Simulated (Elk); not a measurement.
**Density of states of CuS**

```
CELL_PARAMETERS angstrom
3.34320 0.00000 0.00000
-1.67160 2.89530 0.00000
0.00000 0.00000 6.17982
ATOMIC_POSITIONS crystal
Cu 0.66667 0.33333 0.25000
Cu 0.33333 0.66667 0.75000
S 0.00000 0.00000 0.50000
S 0.00000 0.00000 0.00000
```

The cell is the one relaxed in the Materials Project (mp-558139), not relaxed further here; entries there can be hypothetical.

Theory: Elk 11.2.3 with local patches, DFT, PBE, all-electron APW+lo, Dirac cores, scalar-relativistic bands.

The runs use a Γ-centred 11×11×6 k mesh, Fermi–Dirac smearing of 0.0544 eV, R·Kmax = 8 on the mean sphere radius, lmax = 10, no spin polarisation; Elk's stock basis has no local orbital for empty d or f shells, so empty levels can lie too high; no run of a second program bears this one out, and levels, gaps and moments can depend on Elk's basis and start.

States per eV and cell, averaged over 0.4 eV, from -12.8 to 6.6 eV, with energies (bin centres) from the Fermi level; empty bins are left out. The partial columns, the largest 5 alone, are parts inside the muffin-tin spheres by angular momentum, or the part between the spheres (interstitial), summed over atoms of an element.

```csv
E (eV),total,Cu d,interstitial,S p,S s,Cu s
-12.7,2.10,0.04,0.55,0.01,1.43,0.02
-12.4,1.63,0.05,0.39,0.01,1.15,0.01
-12.0,0.63,0.02,0.14,0.00,0.46,0.00
-11.6,0.00,0.00,0.00,0.00,0.00,0.00
-7.7,0.01,0.00,0.00,0.00,0.00,0.00
-7.4,0.11,0.00,0.05,0.03,0.00,0.02
-7.0,0.37,0.02,0.17,0.12,0.00,0.05
-6.6,1.10,0.07,0.49,0.36,0.01,0.14
-6.2,1.85,0.15,0.82,0.61,0.02,0.20
-5.8,2.76,0.33,1.15,0.94,0.04,0.19
-5.4,2.81,0.44,1.11,0.95,0.05,0.15
-5.0,2.49,0.54,0.91,0.82,0.04,0.08
-4.7,2.66,0.76,0.88,0.82,0.03,0.05
-4.3,3.50,1.34,1.00,0.98,0.03,0.05
-3.9,4.45,2.15,1.05,1.09,0.02,0.04
-3.5,5.57,3.21,1.04,1.16,0.01,0.02
-3.1,3.72,2.50,0.55,0.58,0.01,0.01
-2.7,8.66,7.72,0.63,0.21,0.00,0.02
-2.3,12.52,11.45,0.70,0.18,0.03,0.07
-2.0,8.96,7.52,0.62,0.39,0.14,0.18
-1.6,5.86,4.18,0.65,0.66,0.11,0.13
-1.2,3.30,1.88,0.51,0.69,0.06,0.04
-0.8,2.76,1.32,0.49,0.76,0.04,0.02
-0.4,3.01,1.22,0.58,1.02,0.04,0.02
0.0,2.50,0.90,0.49,0.98,0.02,0.01
0.4,2.10,0.68,0.41,0.91,0.01,0.02
0.7,1.56,0.48,0.31,0.69,0.01,0.03
1.1,0.58,0.14,0.14,0.21,0.00,0.05
1.5,0.45,0.06,0.16,0.08,0.00,0.10
1.9,0.48,0.04,0.20,0.05,0.00,0.13
2.3,0.47,0.03,0.19,0.04,0.00,0.12
2.7,0.50,0.03,0.21,0.05,0.00,0.13
3.1,0.56,0.03,0.23,0.05,0.01,0.14
3.4,0.65,0.03,0.27,0.07,0.02,0.15
3.8,0.80,0.03,0.33,0.09,0.03,0.18
4.2,1.05,0.04,0.45,0.12,0.05,0.21
4.6,1.43,0.07,0.64,0.15,0.08,0.23
5.0,1.54,0.08,0.68,0.19,0.10,0.24
5.4,1.50,0.08,0.64,0.23,0.09,0.24
5.8,2.01,0.11,0.88,0.32,0.09,0.28
6.1,2.09,0.12,0.98,0.30,0.07,0.22
6.5,1.97,0.12,1.00,0.25,0.05,0.13
```

Where is the centre of the filled Cu d states between -15 eV and the top of the filled states?

-2.54 eV from the Fermi level.

Time and hardware: the Elk run behind this (4 atoms in its input) took 2.8 min (wall time) on one thread (processor not recorded).
